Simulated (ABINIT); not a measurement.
Crystal: Mg5Se.

```
CELL_PARAMETERS angstrom
5.42047 -1.72051 0.00000
5.42047 1.72051 0.00000
-2.39049 0.00000 7.55143
ATOMIC_POSITIONS crystal
Se 0.58323 0.58323 0.70353
Mg 0.27959 0.27959 0.67299
Mg 0.95013 0.95013 0.45440
Mg 0.65687 0.65687 0.29167
Mg 0.33964 0.33964 0.10467
Mg 0.02386 0.02386 0.93941
```

The cell comes from a database or a generator and needn't be the stable form of this composition.

Base run:

| Quantity | Value |
| --- | --- |
| Program | ABINIT 10.8.3 (patched build) |
| Functional | PBE |
| Potentials or basis | JTH PAW PBE v2.0 |
| Cutoff | 517 eV |
| k mesh | 8 × 8 × 4 |
| Occupations | fermi-dirac, width 0.05 eV |
| Spin | no spin polarisation |

Its results: band gap on the k mesh none (metal or under the smearing width); pressure -0.3 GPa; largest force 0.055 eV/Å.

Problem. The run is repeated on the same cell with these changes: functional from PBE to LDA; potentials or basis from JTH PAW PBE v2.0 to JTH PAW LDA v2.0. What comes out?

Solution. Band gap on the k mesh none (metal or under the smearing width); pressure -2.6 GPa; largest force 0.166 eV/Å.

Wall times with 6 atoms in the input: LDA band structure, 81 s; PBE band structure, 90 s. They ran on 4 MPI ranks of AMD EPYC 9R45 (Zen 5). Launch command: `mpirun --bind-to none -np 4 abinit run.abi > log 2>&1`. This isn't a like-for-like benchmark. The hosts were shared, so the times are rough.
